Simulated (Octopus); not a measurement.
# K2S (Fm-3m) in Octopus: equation of state

Aim: energy against volume of K2S in PBEsol, for its equilibrium volume and stiffness.

Program: Octopus 16.4. These are calculated values, not measurements. Logs are shortened: lines on timing, memory, paths and dates and some standing lists are left out, and cuts for length are marked.

## (1) Starting point

The structure is cubic, space group Fm-3m (No. 225). Conventional cell: a = 7.414 Å, b = 7.414 Å, c = 7.414 Å, α = 90.00°, β = 90.00°, γ = 90.00°. K (site symmetry -43m) has 4 S at 3.21 Å as nearest neighbours. Around S (site symmetry m-3m) lie 8 K at 3.21 Å.

The cell is a database's computed one.

## (2) Equation of state, PBEsol, 33.96 Å³/atom

The input, inp:

```
CalculationMode = gs
UnitsOutput = eV_Angstrom
PeriodicDimensions = 3
ExperimentalFeatures = yes
PseudopotentialSet = pseudodojo_pbesol
%LatticeParameters
 1*angstrom | 1*angstrom | 1*angstrom
%
%LatticeVectors
 0 | 3.7069394613 | 3.7069394613
 3.7069394613 | 0 | 3.7069394613
 3.7069394613 | 3.7069394613 | 0
%
%ReducedCoordinates
 "K" | 0.25 | 0.25 | 0.25
 "K" | 0.75 | 0.75 | 0.75
 "S" | 0 | 0 | 0
%
%Spacing
 0.14168660*angstrom | 0.14168660*angstrom | 0.14168660*angstrom
%
DerivativesOrder = 8
%KPointsGrid
 6 | 6 | 6
%
KPointsUseSymmetries = yes
XCFunctional = gga_x_pbe_sol + gga_c_pbe_sol
SmearingFunction = fermi_dirac
Smearing = 0.05*eV
ExtraStates = 7
Eigensolver = chebyshev_filter
ConvRelDens = 3e-7
MaximumIter = 120
```

Potentials or basis: pseudodojo_pbesol (PseudoDojo 0.4, PBEsol).

Run with:

```sh
$ OMP_NUM_THREADS=1 octopus > out.log
```

out.log:

```text
Running octopus

[... 13 lines left out ...]

Input: [AllElectronType = no]
Input: [PseudopotentialSet = pseudodojo_pbesol]
Reading Coordinates from ReducedCoordinates block

****************************** Species *******************************
  Species 'K'
    type             : pseudopotential
    file             : 'K.upf'
    file format      : UPF2
    valence charge   : 9.0
    atomic number    :  19
    form on file     : kleinman-bylander
    lmax             : 2
    llocal           : -1
    projectors per l : 2
    total projectors : 6
    application form : kleinman-bylander
    orbitals         :  5
    bound orbitals   :  5

  Species 'S'
    type             : pseudopotential
    file             : 'S.upf'
    file format      : UPF2
    valence charge   : 6.0
    atomic number    :  16
    form on file     : kleinman-bylander
    lmax             : 2
    llocal           : -1
    projectors per l : 2
    total projectors : 6
    application form : kleinman-bylander
    orbitals         :  4
    bound orbitals   :  4

**********************************************************************

***************************** Symmetries *****************************
Space group No.  225
International: Fm-3m
Schoenflies: Oh^5
Info: The system has    48 symmorphic symmetries that can be used.
  Index                Rotation matrix                      Fractional translations
    1 :     1   0   0     0   1   0     0   0   1      0.000000    0.000000    0.000000
    2 :    -1   0   0     0  -1   0     0   0  -1      0.000000    0.000000    0.000000
    3 :     1   0  -1     1   0   0     1  -1   0      0.000000    0.000000    0.000000
    4 :    -1   0   1    -1   0   0    -1   1   0      0.000000    0.000000    0.000000
    5 :     0   1  -1     1   0  -1     0   0  -1      0.000000    0.000000    0.000000
    6 :     0  -1   1    -1   0   1     0   0   1      0.000000    0.000000    0.000000
[... 40 lines left out ...]
   47 :     0   1  -1    -1   1   0     0   1   0      0.000000    0.000000    0.000000
   48 :     0  -1   1     1  -1   0     0  -1   0      0.000000    0.000000    0.000000
Info: The system also has     0 nonsymmorphic symmetries (not used for electrons).
**********************************************************************

Input: [CurvMethod = curv_affine]
Input: [DerivativesStencil = stencil_stargeneral]

****************************** Lattice *******************************
  Lattice Vectors [A]
    0.000000    3.706939    3.706939
    3.706939    0.000000    3.706939
    3.706939    3.706939    0.000000
  Cell volume =           101.8771 [A^3]
  Reciprocal-Lattice Vectors [A^-1]
   -0.847490    0.847490    0.847490
    0.847490   -0.847490    0.847490
    0.847490    0.847490   -0.847490
  Cell angles [degree]
    alpha =   60.000
    beta  =   60.000
    gamma =   60.000
**********************************************************************

Checking if the generated full k-point grid is symmetric

    16 k-points generated from parameters :
 ---------------------------------------------------
    n =    6    6    6

    s1  =  0.00  0.00  0.00

   index |      weight  |             coordinates              |
       1 |     0.004630 |    0.000000    0.000000    0.000000  |
       2 |     0.037037 |    0.166667    0.000000    0.000000  |
       3 |     0.027778 |    0.166667    0.166667    0.000000  |
       4 |     0.055556 |   -0.166667    0.166667    0.000000  |
       5 |     0.111111 |   -0.166667    0.166667    0.166667  |
       6 |     0.037037 |    0.333333    0.000000    0.000000  |
[... 8 lines left out ...]
      15 |     0.055556 |   -0.333333    0.500000    0.166667  |
      16 |     0.013889 |    0.500000    0.500000    0.000000  |

Input: [SmearingFunction = fermi_dirac]
Input: [SymmetrizeDensity = yes]

******************************* States *******************************
[... 74 lines left out ...]
Info: Could not find 'restart/gs' directory for restart.
[... 18 lines left out ...]
** Warning:
**   Cannot do LCAO for all states because there are not enough atomic orbitals.
**   Required: 19. Available: 14. 5 orbitals will be randomized.

Info: Unnormalized total charge =     25.452169
Info: Renormalized total charge =     24.000000
Info: Setting up Hamiltonian.
Info: Performing initial LCAO calculation with     14 orbitals.
Info: Getting Hamiltonian matrix elements.

Eigenvalues [eV]
 #st  Spin   Eigenvalue      Occupation
#k =       1, k = (  0.000000,  0.000000,  0.000000)
   1   --   -31.456738       2.000000
   2   --   -31.389682       2.000000
   3   --   -14.783638       2.000000
   4   --   -14.771437       2.000000
   5   --   -14.771437       2.000000
   6   --   -14.583977       2.000000
   7   --   -14.570492       2.000000
   8   --   -14.570492       2.000000
   9   --   -12.469281       2.000000
  10   --    -2.240054       2.000000
  11   --    -2.238273       2.000000
  12   --    -2.238273       2.000000
  13   --     1.943749       1.536083
  14   --    57.304664       0.000000
#k =       2, k = (  0.166667,  0.000000,  0.000000)
   1   --   -31.397401       2.000000
   2   --   -31.340744       2.000000
   3   --   -14.589111       2.000000
   4   --   -14.578161       2.000000
   5   --   -14.454983       2.000000
   6   --   -14.387143       2.000000
   7   --   -14.374952       2.000000
   8   --   -14.301665       2.000000
   9   --   -12.379667       2.000000
  10   --    -2.045828       2.000000
  11   --    -2.029219       2.000000
  12   --    -2.027650       2.000000
  13   --     2.416884       0.000514
  14   --    57.516424       0.000000
[... 14 further k-points ...]
Fermi energy =     2.003613 eV
Generating random wavefunctions for states       15 and above
Orthogonalizing wavefunctions.
Info: Ground-state restart information will be written to 'restart/gs'.
Info: SCF using complex wavefunctions.
Info: Starting SCF iteration.

** Warning:
**   Symmetrization discrepancy ratio (scalar) =  8.95177E-03

*********************** SCF CYCLE ITER #    1 ************************
 etot  = -2.03121038E+03 abs_ev   =  3.48E+01 rel_ev   =  1.02E-01
 ediff =        7.46E+01 abs_dens =  6.28E+00 rel_dens =  2.62E-01
Matrix vector products: 400
Converged eigenvectors: 0

#  State  KPoint  Eigenvalue [eV]  Occupation    Error
      1       1      -31.478695    2.000000   ( 3.6E-05)
      1       2      -31.473931    2.000000   ( 6.0E-05)
      1       3      -31.472742    2.000000   ( 1.0E-04)
      1       4      -31.466869    2.000000   ( 1.6E-04)
      1       5      -31.463679    2.000000   ( 1.8E-04)
      1       6      -31.461069    2.000000   ( 1.8E-04)
      1      10      -31.460796    2.000000   ( 3.1E-04)
      1       9      -31.455082    2.000000   ( 3.6E-04)
[... 23 lines left out ...]
     19      16        9.370673    0.000000   ( 1.1E-01)
     19      11        9.424901    0.000000   ( 1.3E-01)
     19       9        9.437803    0.000000   ( 1.2E-01)
     18       3        9.445094    0.000000   ( 1.3E-01)
     19       2        9.732026    0.000000   ( 1.3E-01)
     19       3       10.291257    0.000000   ( 1.2E-01)
     19      10       10.610142    0.000000   ( 1.4E-01)
     19       1       13.128180    0.000000   ( 1.5E-02)

Density of states:

--------------------------%-------------------------------------------
--------------------------%-------------------------------------------
--------------------------%-------------------------------------------
--------------------------%-------------------------------------------
--------------------------%-------------------------------------------
--------------------------%------------------%------------------------
--------------------------%------------------%------------------------
%-------------------------%------------------%------------------------
%-------------------------%---%--------------%-----------%------------
%-------------------------%---%--------------%--------%-%%%%%%%%------
                                                ^

Fermi energy =    -0.712909 eV

**********************************************************************

** Warning:
**   Symmetrization discrepancy ratio (scalar) =  1.24737E-02

*********************** SCF CYCLE ITER #    2 ************************
 etot  = -1.98180539E+03 abs_ev   =  2.90E+01 rel_ev   =  9.25E-02
 ediff =        1.82E+00 abs_dens =  1.18E+00 rel_dens =  4.92E-02
Matrix vector products: 400
Converged eigenvectors: 0
[... 187 lines left out ...]
*********************** SCF CYCLE ITER #   18 ************************
 etot  = -1.93551634E+03 abs_ev   =  5.79E-05 rel_ev   =  2.05E-07
 ediff =        4.58E-06 abs_dens =  3.53E-06 rel_dens =  1.47E-07
Matrix vector products: 400
Converged eigenvectors: 122

#  State  KPoint  Eigenvalue [eV]  Occupation    Error
      1       1      -28.821054    2.000000   ( 1.0E-08)
      1       2      -28.815213    2.000000   ( 1.3E-08)
      1       3      -28.813753    2.000000   ( 1.3E-08)
      1       4      -28.806555    2.000000   ( 1.3E-08)
      1       5      -28.802640    2.000000   ( 1.0E-08)
      1       6      -28.799456    2.000000   ( 1.3E-08)
      1      10      -28.799087    2.000000   ( 1.3E-08)
      1       9      -28.792101    2.000000   ( 1.0E-08)
[... 23 lines left out ...]
     19      16        8.270301    0.000000   ( 3.6E-02)
     19      11        8.288804    0.000000   ( 2.3E-02)
     19       5        8.317301    0.000000   ( 2.7E-02)
     19       9        8.341972    0.000000   ( 2.7E-02)
     19       8        8.386951    0.000000   ( 2.5E-02)
     19      13        8.469389    0.000000   ( 2.6E-02)
     19      14        8.475451    0.000000   ( 2.5E-02)
     19       1        8.505076    0.000000   ( 7.2E-03)

Density of states:

------------------------------%---------------------------------------
------------------------------%---------------------------------------
------------------------------%---------------------------------------
------------------------------%%--------------------------------------
%-----------------------------%%--------------------------------------
%-----------------------------%%---------------------%----------------
%-----------------------------%%---------------------%-------------%--
%-----------------------------%%----%----------------%----------%%-%--
%-----------------------------%%----%----------------%%------%--%%-%%%
%-----------------------------%%----%----------------%%-----%%-%%%%%%%
                                                        ^

Fermi energy =     1.374976 eV

**********************************************************************

Info: SCF converged in   18 iterations

** Warning:
**   Some of the states are not fully converged!

Info: Number of matrix-vector products:       7200
Info: Finished writing information to 'restart/gs'.

Octopus emitted 21 warnings.
```

It took 8.8 min on 1 thread of AMD EPYC 7R43 (Zen 3), shared host; peak memory 0.86 GiB.

Results:

| Quantity | Value |
| --- | --- |
| Free energy | -1935.5164 eV |
| Band gap on the k mesh | 2.27 eV, indirect (least direct gap 2.47 eV) |

## (3) Equation of state, PBEsol, 33.28 Å³/atom (volume scaled by 0.98)

Changes to inp since step 2:

```diff
@@ -9,5 +9,5 @@
 %LatticeVectors
- 0 | 3.7069394613 | 3.7069394613
- 3.7069394613 | 0 | 3.7069394613
- 3.7069394613 | 3.7069394613 | 0
+ 0 | 3.6820599233 | 3.6820599233
+ 3.6820599233 | 0 | 3.6820599233
+ 3.6820599233 | 3.6820599233 | 0
 %
@@ -19,3 +19,3 @@
 %Spacing
- 0.14168660*angstrom | 0.14168660*angstrom | 0.14168660*angstrom
+ 0.14073565*angstrom | 0.14073565*angstrom | 0.14073565*angstrom
 %
@@ -33 +33,6 @@
 MaximumIter = 120
+%Output
+ density | cube
+ elf | cube
+ potential | cube
+%
```

Potentials or basis: pseudodojo_pbesol (PseudoDojo 0.4, PBEsol).

Run with:

```sh
$ OMP_NUM_THREADS=1 octopus > out.log
```

Run time: 9.3 min. Hardware: 1 thread of AMD EPYC 7R43 (Zen 3), shared host; peak memory 0.85 GiB.

The run converged. Its results:

| Quantity | Value |
| --- | --- |
| Free energy | -1935.5215 eV |
| Band gap on the k mesh | 2.32 eV, indirect (least direct gap 2.54 eV) |

## (4) Equation of state, PBEsol, 34.64 Å³/atom (volume scaled by 1.02)

Changes to inp since step 3:

```diff
@@ -9,5 +9,5 @@
 %LatticeVectors
- 0 | 3.6820599233 | 3.6820599233
- 3.6820599233 | 0 | 3.6820599233
- 3.6820599233 | 3.6820599233 | 0
+ 0 | 3.7314894447 | 3.7314894447
+ 3.7314894447 | 0 | 3.7314894447
+ 3.7314894447 | 3.7314894447 | 0
 %
@@ -19,3 +19,3 @@
 %Spacing
- 0.14073565*angstrom | 0.14073565*angstrom | 0.14073565*angstrom
+ 0.14262495*angstrom | 0.14262495*angstrom | 0.14262495*angstrom
 %
@@ -33,6 +33 @@
 MaximumIter = 120
-%Output
- density | cube
- elf | cube
- potential | cube
-%
```

Run with:

```sh
$ OMP_NUM_THREADS=1 octopus > out.log
```

It took 8.6 min on 1 thread of AMD EPYC 7R43 (Zen 3), shared host; peak memory 0.86 GiB.

It converged, with:

```yaml
Free_energy: -1935.5057 eV
Band_gap_on_the_k_mesh: 2.22 eV, indirect (least direct gap 2.40 eV)
```

## (5) Equation of state, PBEsol, 32.60 Å³/atom (volume scaled by 0.96)

Changes to inp since step 4:

```diff
@@ -9,5 +9,5 @@
 %LatticeVectors
- 0 | 3.7314894447 | 3.7314894447
- 3.7314894447 | 0 | 3.7314894447
- 3.7314894447 | 3.7314894447 | 0
+ 0 | 3.6568395433 | 3.6568395433
+ 3.6568395433 | 0 | 3.6568395433
+ 3.6568395433 | 3.6568395433 | 0
 %
@@ -19,3 +19,3 @@
 %Spacing
- 0.14262495*angstrom | 0.14262495*angstrom | 0.14262495*angstrom
+ 0.13977168*angstrom | 0.13977168*angstrom | 0.13977168*angstrom
 %
```

Run with:

```sh
$ OMP_NUM_THREADS=1 octopus > out.log
```

Run time: 8.3 min. Hardware: 1 thread of AMD EPYC 7R43 (Zen 3), shared host; peak memory 0.84 GiB.

It converged, with:

```yaml
Free_energy: -1935.5226 eV
Band_gap_on_the_k_mesh: 2.37 eV, indirect (least direct gap 2.61 eV)
```

## (6) Equation of state, PBEsol, 35.32 Å³/atom (volume scaled by 1.04)

Changes to inp since step 5:

```diff
@@ -9,5 +9,5 @@
 %LatticeVectors
- 0 | 3.6568395433 | 3.6568395433
- 3.6568395433 | 0 | 3.6568395433
- 3.6568395433 | 3.6568395433 | 0
+ 0 | 3.7557205746 | 3.7557205746
+ 3.7557205746 | 0 | 3.7557205746
+ 3.7557205746 | 3.7557205746 | 0
 %
@@ -19,3 +19,3 @@
 %Spacing
- 0.13977168*angstrom | 0.13977168*angstrom | 0.13977168*angstrom
+ 0.14355111*angstrom | 0.14355111*angstrom | 0.14355111*angstrom
 %
```

Potentials or basis: pseudodojo_pbesol (PseudoDojo 0.4, PBEsol).

Run with:

```sh
$ OMP_NUM_THREADS=1 octopus > out.log
```

Wall time 8.7 min (1 thread of AMD EPYC 7R43 (Zen 3), shared host); peak memory 0.85 GiB.

Results (log left out):

```yaml
Free_energy: -1935.4920 eV
Band_gap_on_the_k_mesh: 2.18 eV, indirect (least direct gap 2.34 eV)
```

## (7) Equation of state, PBEsol

Potentials or basis: pseudodojo_pbesol (PseudoDojo 0.4, PBEsol).

This step only gathers the single runs of the series.

What came out:

| Property | Result |
| --- | --- |
| Equilibrium volume | 32.83 Å³/atom |
| Bulk modulus | 19.7 GPa |
| Pressure derivative of the bulk modulus | 4.0 (rough: it moves with the points fitted) |

Energy against volume, from the lowest point:
| volume (Å³/atom) | energy (meV/atom) |
| --- | --- |
| 32.601 | 0.00 |
| 33.280 | 0.37 |
| 33.959 | 2.06 |
| 34.638 | 5.62 |
| 35.317 | 10.18 |

Caveat: the number of grid points is fixed, so the spacing changes with the cell, which shifts volumes and moduli.
